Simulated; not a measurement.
In$_{2}$Pt: vacancy hop by nudged elastic band

Run with:

```bash
dft run input.yaml --threads 4 --pin off --max-ram 8192MiB --backend cpu --events-out ev --progress --plain --runs-dir out
```

The input file (plane waves):

```yaml
crystal:
  lattice:
    - [0.0, 6.426384, 6.426384]
    - [6.426384, 0.0, 6.426384]
    - [6.426384, 6.426384, 0.0]
  atoms:
    - { symbol: Pt, position: [0.00238868, 0.0031936, -0.00485541] }
    - { symbol: In, position: [0.376746, 0.3756542, 0.37156921] }
    - { symbol: Pt, position: [-0.00100003, 0.00233577, 0.49932007] }
    - { symbol: In, position: [0.12557987, 0.12993497, 0.62067112] }
    - { symbol: In, position: [0.37951661, 0.37593633, 0.87067731] }
    - { symbol: Pt, position: [-0.00180179, 0.50418223, 0.00028297] }
    - { symbol: In, position: [0.12190387, 0.62909222, 0.12473999] }
    - { symbol: In, position: [0.3746369, 0.87237758, 0.37325572] }
    - { symbol: Pt, position: [0.00086989, 0.49896196, 0.49743683] }
    - { symbol: In, position: [0.12811877, 0.62337064, 0.62611885] }
    - { symbol: In, position: [0.37585714, 0.87674096, 0.87585053] }
    - { symbol: Pt, position: [0.50030151, -0.00107166, 0.00114162] }
    - { symbol: In, position: [0.62302107, 0.12622067, 0.12726519] }
    - { symbol: In, position: [0.87596917, 0.3759022, 0.37342585] }
    - { symbol: Pt, position: [0.49864617, 0.0001996, 0.49853111] }
    - { symbol: In, position: [0.62533722, 0.12387965, 0.62781156] }
    - { symbol: In, position: [0.87268173, 0.37161351, 0.87987117] }
    - { symbol: Pt, position: [0.49831621, 0.49889113, 0.00108948] }
    - { symbol: In, position: [0.62541655, 0.62238489, 0.12734752] }
    - { symbol: In, position: [0.87268048, 0.87266068, 0.38017171] }
    - { symbol: Pt, position: [0.49901731, 0.50045235, 0.50081769] }
    - { symbol: In, position: [0.628125, 0.62041417, 0.62324631] }
    - { symbol: In, position: [0.8767582, 0.87657585, 0.87465284] }
kpoints:
  mp_grid: { grid: [2, 2, 2] }
magnetization:
  spin_polarized: false
scf:
  occupations: { method: cold, width: 0.15 }
hamiltonian:
  pseudopotentials: { kind: paw }
  xc: pbe
basis:
  ecutwfc: 420
neb:
  images: 3
  relax_end_points: true
  climbing: true
  f_tol: 0.1
  max_iterations: 40
  order_check: false
  final_atoms:
    - { symbol: Pt, position: [0.00238868, 0.0031936, -0.00485541] }
    - { symbol: In, position: [0.376746, 0.3756542, 0.37156921] }
    - { symbol: Pt, position: [-0.00100003, 0.00233577, 0.49932007] }
    - { symbol: In, position: [0.12557987, 0.12993497, 0.62067112] }
    - { symbol: In, position: [0.37951661, 0.37593633, 0.87067731] }
    - { symbol: Pt, position: [-0.00180179, 0.50418223, 0.00028297] }
    - { symbol: In, position: [0.12190387, 0.62909222, 0.12473999] }
    - { symbol: In, position: [0.3746369, 0.87237758, 0.37325572] }
    - { symbol: Pt, position: [0.00086989, 0.49896196, 0.49743683] }
    - { symbol: In, position: [0.12811877, 0.62337064, 0.62611885] }
    - { symbol: In, position: [0.37585714, 0.87674096, 0.87585053] }
    - { symbol: Pt, position: [0.50030151, -0.00107166, 0.00114162] }
    - { symbol: In, position: [0.62302107, 0.12622067, 0.12726519] }
    - { symbol: In, position: [1.12340376, 0.13010276, 0.12284425] }
    - { symbol: Pt, position: [0.49864617, 0.0001996, 0.49853111] }
    - { symbol: In, position: [0.62533722, 0.12387965, 0.62781156] }
    - { symbol: In, position: [0.87268173, 0.37161351, 0.87987117] }
    - { symbol: Pt, position: [0.49831621, 0.49889113, 0.00108948] }
    - { symbol: In, position: [0.62541655, 0.62238489, 0.12734752] }
    - { symbol: In, position: [0.87268048, 0.87266068, 0.38017171] }
    - { symbol: Pt, position: [0.49901731, 0.50045235, 0.50081769] }
    - { symbol: In, position: [0.628125, 0.62041417, 0.62324631] }
    - { symbol: In, position: [0.8767582, 0.87657585, 0.87465284] }
```

Origin of the cell: a database entry, scaled a little.

The cell is 2×2×2 cells of In2Pt with one In taken out; atom 14 (In) hops into the empty site, 3.19 Å away before the end points are relaxed. All atoms were shaken by about 0.02 Å first.

Output (shortened):

```
Warning: neb: disabling space-group detection — the band's intermediate images generally break the endpoint symmetry, so no spatial operation reduces the k-mesh or symmetrises the density, ex […]
Pseudopotentials: kind: paw
Pseudopotential: Pt, paw, valence charge 18, recommended cutoff 420 eV (normal), Pt.paw
Pseudopotential: In, paw, valence charge 13, recommended cutoff 420 eV (normal), In.paw
Functional definition: PBE
  exchange = pbe_x(kappa = kappa, mu = beta*pi^2/3)
  correlation = pbe_c(beta = beta)
parallel-image band execution: 3 concurrent image workers
NEB image 0
Crystal: 23 atoms, lattice volume = 530.799 Å³
Basis set: ecut = 420 eV, 10417 PW (Γ), exchange–correlation on 128×128×128 points (8 copies of the dense FFT grid, shifted against one another)
Bands: 204, of which v1, the nominal top of the filled ones, is band 170 counted from 1 (169 counted from 0)
[… 6 lines left out …]
Initial density: superposition of atomic densities (neutral atoms: chi_scale 0, normalization atom), corrected by the library's trained network
Functional: x = pbe(κ = 0.804, μ = 0.219515), c = pbe(β = 0.066725)
SCF iter   1: F=—  HF=-184161.393440 eV  Δρ=3.06e-3  dr2=1.41e-1  defer=27
SCF iter   2: F=—  HF=-184161.384641 eV  S|Δr|=    0.00e0  Δρ=2.35e-3  dr2=4.43e-2  defer=38
SCF iter   3: F=—  HF=-184161.377050 eV  S|Δr|=    0.00e0  Δρ=7.32e-4  dr2=7.48e-3  defer=38
[… 4 lines left out …]
SCF iter   8: F=—  HF=-184161.374873 eV  S|Δr|=    0.00e0  Δρ=7.02e-6  dr2=6.33e-7  defer=38
SCF iter   9: F=—  HF=-184161.374873 eV  S|Δr|=    0.00e0  Δρ=2.76e-6  dr2=1.17e-7  defer=38
SCF iter  10: F=-184161.374873 eV  HF=-184161.374873 eV  S|Δr|=    0.00e0  Δρ=1.52e-6  dr2=2.58e-8
NEB iter   1: max|band force component| = 2.608e0 eV/Å  barrier→ = 1.2314 eV  barrier← = 1.2316 eV  Δτ_max = 0.2000 Å  (48 SCF iters)
NEB iter   2: max|band force component| = 3.738e-1 eV/Å  barrier→ = 0.5945 eV  barrier← = 0.5947 eV  CI = image 2  Δτ_max = 0.0368 Å  (27 SCF iters)
NEB iter   3: max|band force component| = 1.027e-1 eV/Å  barrier→ = 0.5385 eV  barrier← = 0.5387 eV  CI = image 2  Δτ_max = 0.0189 Å  (22 SCF iters)
NEB iter   4: max|band force component| = 3.404e-2 eV/Å  barrier→ = 0.5309 eV  barrier← = 0.5311 eV  CI = image 2  Δτ_max = 0.0000 Å  (21 SCF iters)
--- NEB band (5 images, 4 band iterations, 118 SCF iterations, 58 more in tests of the images' electronic states and relaxations of end points) ---
  forward barrier  = 0.530855 eV
  backward barrier = 0.531063 eV
  lagrangian_above_aufbau_ev (what the smearing adds, to first order; not taken off the barriers): saddle image -0.033801 eV, end points -0.039775 and -0.036022 eV
  climbing image's point = of an order that was not read
  energies are F+E_penalty+E_count in eV, relative to image 0
  image     s (Å)  Δ vs image 0  max|band force component| (eV/Å)
      0    0.0000      0.000000                                 —
      1    0.7674      0.280726                          3.386e-2
  *   2    1.5345      0.530855                          3.217e-2
      3    2.3006      0.281636                          3.404e-2
      4    3.0671     -0.000209                                 —
```

The converged band:

```
image  path over all atoms (Å)  ΔF (eV)  In x     y  z (Å)
    0                     0.00    0.000  4.67  8.03   8.04
    1                     0.77    0.281  3.98  8.03   8.04
    2                     1.53    0.531  3.21  8.03   8.04
    3                     2.30    0.282  2.45  8.03   8.04
    4                     3.07    0.000  1.76  8.03   8.04
```

Highest image (2), forces in eV/Å:

```xyz
23
Lattice="0.000 6.426 6.426 6.426 0.000 6.426 6.426 6.426 0.000" Properties=species:S:1:pos:R:3:forces:R:3 pbc="T T T" image=2
Pt    0.051   -0.015   -0.012    0.032    0.007    0.007
In    4.759    4.819    4.823   -0.007    0.000    0.000
Pt    3.214    3.406   -0.191   -0.001    0.030   -0.030
In    4.823    4.783    1.595    0.010   -0.010    0.014
In    8.031    8.018    4.786   -0.010    0.014   -0.011
Pt    3.214   -0.194    3.409    0.000   -0.030    0.030
In    4.823    1.591    4.786    0.010    0.014   -0.010
In    8.031    4.783    8.021   -0.010   -0.010    0.014
Pt    6.377    3.227    3.230   -0.032   -0.008   -0.008
In    7.876    4.819    4.822    0.010    0.000    0.000
In   11.390    8.032    8.036    0.000    0.000    0.000
Pt    0.051    3.227    3.230    0.032   -0.007   -0.008
In    1.669    4.819    4.823    0.007    0.000    0.000
In    3.214    8.032    8.036    0.000    0.000    0.000
Pt    3.214    6.452    3.190    0.000    0.017   -0.017
In    4.823    8.047    4.859    0.010   -0.014    0.010
In    8.031   11.282    8.050   -0.010    0.011   -0.014
Pt    3.214    3.187    6.455    0.000   -0.017    0.017
In    4.823    4.856    8.050    0.010    0.010   -0.014
In    8.031    8.047   11.285   -0.010   -0.014    0.010
Pt    6.377    6.412    6.415   -0.032    0.008    0.008
In    7.890    8.032    8.036    0.000    0.000    0.000
In   11.405   11.246   11.249   -0.010    0.000    0.000
```

Barrier of this path: 0.53 eV forwards, 0.53 eV backwards, after 4 band iterations.

Caveats: no moments, though an odd count or open d shells may carry them; no spin-orbit coupling, though heavy elements are present; the k mesh is coarse if the cell is a metal; a small cell with a neutral vacancy and no spin, whose shape can make like sites unlike; the cell is held at a rescaled volume, and strain moves barriers; the hop was drawn among near neighbours and need not be the easiest path; few images and a loose tolerance, and neither the top nor the ends were tested for their order.

The run took 8.6 min on 4 threads of Arm Neoverse V1, on a shared host, peak memory 4 GiB, from the program's own first density.
